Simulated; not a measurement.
# MnO (Fm-3m): zero-pressure volume and bulk modulus with RPBE + D4

What volume and stiffness does RPBE + D4 with U = 3.9 eV on Mn 3d give for MnO (Fm-3m)?

Computed with an electronic-structure code (DFT RPBE + D4 with U = 3.9 eV on Mn 3d, scalar-relativistic, plane waves, PAW, unless a step's input says otherwise).

2 further runs of the same task are left out: 1 that didn't finish, 1 set aside as unsound or not needed. Runs told in other sessions of the task aren't counted.

## Step 1: The system as given

Symmetry: Fm-3m, No. 225, cubic system. Conventional cell: a = 4.444 Å, b = 4.444 Å, c = 4.444 Å, α = 90.00°, β = 90.00°, γ = 90.00°. Around Mn (site symmetry m-3m) lie 6 O at 2.22 Å. Around O (site symmetry m-3m) lie 6 Mn at 2.22 Å.

As a file:

```xyz
2
Lattice="0.0000 2.2220 2.2220 2.2220 0.0000 2.2220 2.2220 2.2220 0.0000" Properties=species:S:1:pos:R:3 pbc="T T T"
Mn    0.0000    0.0000    0.0000
O     2.2220    2.2220    2.2220
```

At PBE+U (U_eff = 3.9 eV on Mn 3d), an earlier run found 9.55 GPa for this cell of 10.971 Å³/atom (10×10×10 mesh), mesh gap 0.13 eV, spin moments in the atoms' spheres Mn 4.28; O 0.18 μB. The cell is compressed at this level.

## Step 2: At the given cell

The input, input.yaml:

```yaml
crystal:
  lattice:
    - [0.0, 2.2220003343, 2.2220003343]
    - [2.2220003343, 0.0, 2.2220003343]
    - [2.2220003343, 2.2220003343, 0.0]
  atoms:
    - { symbol: Mn, position: [0.0, 0.0, 0.0], spin: 4.7 }
    - { symbol: O, position: [0.5, 0.5, 0.5] }
basis:
  ecutwfc: 420
  ecutrho_ratio: 4
kpoints:
  mp_grid: { grid: [10, 10, 10] }
hamiltonian:
  xc: rpbe
  dispersion: d4
  hubbard: { sites: [{ species: Mn, l: d, u_eff: 3.9 }] }
scf:
  occupations: { method: gaussian, width: 0.05 }
  lower_state_search: "off"
output:
  forces: true
  stress: true
  eigenvalues: true
  populations: true
  hubbard: { sites: [{ species: Mn, l: d }] }
magnetization:
  spin_polarized: true
checkpoint:
  read: start.run
  write: ck
  compress: false
  write_wavefunctions: false
  write_every: 100000
```

start.run holds the state of a PBE+U run on this cell.

Command:

```
dft run input.yaml --threads 4 --pin off --max-ram 8192MiB --backend cpu --events-out ev --progress --plain --runs-dir out
```

The runs that follow: A step to a new volume; Volume × 0.98 of the new zero; Volume × 1.02 of the new zero; Volume × 0.96 of the new zero; Volume × 1.04 of the new zero.

Q: Predict the outcome of this session. Wanted: V0; B0; gap on the mesh; dispersion energy.

**Answer**, as computed:

| quantity | value |
| --- | --- |
| V0 | 11.522 Å³/atom |
| B0 | 141 GPa |
| gap on the mesh | 0.07 eV |
| dispersion energy | -649 meV/atom |
| time in all | 5.7 s |

RPBE + D4 with U = 3.9 eV on Mn 3d puts the minimum at 11.52 Å³/atom, +5.0 % from the cell given, which stood at 9.6 GPa under PBE+U, with a bulk modulus of 141 GPa. A measured lattice constant a of MnO is 4.445 Å (300 K; quoted in “Spin-phonon interaction increased by compressive strain in antiferromagnetic MnO thin films”, 2019, arxiv:1906.06842); the calculated 4.519 Å misses it by +1.7 %. 2 values of this kind are on record in papers (4.445 to 4.4457 Å); this one was drawn at random among those near their median. The calculation is for 0 K without zero-point motion. The PAW datasets were made for PBE. With a Hubbard U or exact exchange the result depends on the state in which the open shell ends, and a lower one can't be excluded.

**Sources of the measured values.**

At room temperature MnO is a largely ionic rock-salt crystal ($Fm\bar{3}m$), in which high-spin $\mathrm{Mn^{2+}}$ and $\mathrm{O^{2-}}$ each have six neighbours of the other kind. Its cubic edge is compiled as $4.4448$ Å at 299 K [2] and $0.4445$ nm [1], and the Mn–O distance as $2.22$ Å [10]. Thermal expansion makes this edge roughly 0.3 % longer than near zero temperature, and zero-point motion adds an expansion of comparable size over a static lattice. The oxide can be deficient in manganese, so the compiled values are not fine tests.

The strength of the ionic bonding shows in a compiled lattice energy of $-39.5$ eV relative to free ions [6]. The formation enthalpy from the elements at 298 K is compiled as $-384.928$ kJ/mol [4] and $-92.07$ kcal/mol [5], which agree to about 0.3 kJ/mol. Compiled elastic constants are, in units of $10^{11}$ dyn/cm², $C_{11}=22.4$, $C_{12}=11.4$ and $C_{44}=7.8$ [3], against $22.3$, $12$ and $7.9$ [6]; $C_{12}$ differs most.

The half-filled $3d$ shell gives a compiled effective paramagnetic moment of $5.95\,\mu_B$ [12], which is not the ordered moment. Antiferromagnetic order sets in at a compiled 117 K [8] or 120 K [9]. According to earlier work quoted in [7], the moments form ferromagnetic sheets parallel to (111), coupled antiferromagnetically, and lie in these sheets along $\langle 11\bar{2}\rangle$. As also reported there from earlier work, this spin structure is incompatible with a purely rhombohedral distortion [7].

The polar lattice modes follow this order. Far-infrared reflectivity from a (100) single-crystal platelet gives three transverse modes at 5 K, the lowest near 264 and the highest near 292 cm⁻¹ [7]. A calculation with disordered moments, or with none, would miss this splitting. In the paramagnetic phase at room temperature the longitudinal mode lies at 556 cm⁻¹; the fits left out a range below it where anharmonic effects are strong [7]. A compiled longitudinal frequency of $14.51$ THz [3] is some 13 % lower, unusual beside infrared results, and doubtful.

The static dielectric constant calculated from the fitted modes is $20.75$ at room temperature and $20.6$ at 5 K, the latter summed over all three modes [7]. The electronic part, $\varepsilon_\infty=4.85$, is an average over 5 to 305 K of fits that scatter between 4.7 and 5.0 without a systematic trend [7]. The square of the compiled refractive index, $2.19$ [13], falls within that scatter.

Commercial MnO has an optical gap of $4.13$ eV by UV-vis spectroscopy [14], somewhat above the roughly 3.6 to 3.8 eV usual for the absorption onset. Electron–hole attraction and lattice vibrations both place an optical gap below the static quasiparticle gap.

For a reference MnO sample, the Mn K edge lies at $6545.7\pm0.5$ eV, read at half the step height of the background function because a broad peak alters the slope at the edge [11].

Sources

[1] a printed reference work, on crystal structures of compound semiconductors and lattice constants
[2] a printed reference work, on lattice parameters of rock-salt type crystals
[3] a printed reference work, on interatomic potentials for metal oxide simulations
[4] a printed reference work, on estimating formation enthalpies of binary complex oxides
[5] a printed reference work, on standard thermochemical properties of inorganic compounds
[6] a printed reference work, on interatomic potentials for ionic metal oxides
[7] "Magnetic-order induced phonon splitting in MnO from far-infrared spectroscopy" (2007, arXiv:0707.0820)
[8] a printed reference work, on antiferromagnetic ordering temperatures of transition metal salts
[9] a printed reference work, on magnetic properties of ferrites and antiferromagnets
[10] a printed reference work, on structure and formation heats of inorganic solids
[11] "Structural and paramagnetic properties of dilute Ga1-xMnxN" (2009, arXiv:0912.4216)
[12] a printed reference work, on antiferromagnetic crystals, Néel temperatures and magnetic moments
[13] a printed reference work, on refractive indices of inorganic crystals for identification
[14] "Efficient Water Splitting Cascade Photoanodes with Ligand‐Engineered MnO Cocatalysts" (2018, doi:10.1002/advs.201800727)

“Spin-phonon interaction increased by compressive strain in antiferromagnetic MnO thin films”, 2019, arxiv:1906.06842 quotes, for a bulk crystal of MnO at 300 K: lattice constant a 4.445 Å.

Timing: 7 of the runs behind this (inputs of 2 atoms) took 0.85 to 1.5 s of wall time each (median 0.96 s), on 4 threads of Intel Xeon 6975P-C (Granite Rapids). For example: PBE+U single point, 1.5 s. The hosts were shared, and the program was a development build.
